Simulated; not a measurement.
Crystal: CuO (Tenorite).

```xyz
4
Lattice="2.3447 -1.7134 0.0000 2.3447 1.7134 0.0000 -0.8606 0.0000 5.0594" Properties=species:S:1:pos:R:3 pbc="T T T"
Cu    0.7420   -0.8457    2.5297
Cu    1.1723    0.8457    0.0000
O     1.6421    0.2841    3.8133
O     2.0724   -0.2841    1.2836
```

Base run:

* Program: an electronic-structure code
* Functional: PBEsol
* Potentials or basis: all-electron LAPW, scalar-relativistic
* Cutoff: 426 eV
* Density cutoff: 1705 eV
* Basis error allowed: 0.002 eV/atom
* k mesh: 10 × 10 × 5
* Occupations: fermi-dirac, width 0.05 eV
* Spin: no spin polarisation
* Hubbard terms: Cu d U = 4 eV

Its results: band gap on the k mesh none (metal or under the smearing width); pressure -0.8 GPa; largest force 0.779 eV/Å.

**Question.** After a change of settings the same cell gave: band gap on the k mesh none (metal or under the smearing width); pressure -1.9 GPa; largest force 0.757 eV/Å. Which change was it?
A. hubbard terms from Cu d U = 4 eV to Cu d U = 6 eV
B. potentials or basis from all-electron LAPW, scalar-relativistic to all-electron PAW datasets made for the crystal; hubbard terms from Cu d U = 4 eV to none
C. basis error allowed from 0.002 eV/atom to 0.001 eV/atom; hubbard terms from Cu d U = 4 eV to none
D. hubbard terms from Cu d U = 4 eV to Cu d U = 2 eV

**Answer.** D.

Caveats: U is the effective U less J, on atomic orbitals that reach past the spheres; the run has no spin polarisation; U without spin polarisation on a metal has little footing.

Not every run made on this cell is shown here.

Timing: 8 timed runs behind this (inputs of 4 atoms) needed 31 s to 1.7 min of wall time each (median 74 s), on 2 threads of various AMD EPYC, Arm Neoverse and Intel Xeon processors. Among them: PBEsol band structure, 64 s; PBEsol single point, 1.7 min. Launch command: `dft run input.yaml --threads 2 --pin off --max-ram 8192MiB --backend cpu --events-out ev --progress --plain --runs-dir out`. This isn't a like-for-like benchmark. The hosts were shared with other jobs. The program was a development build.
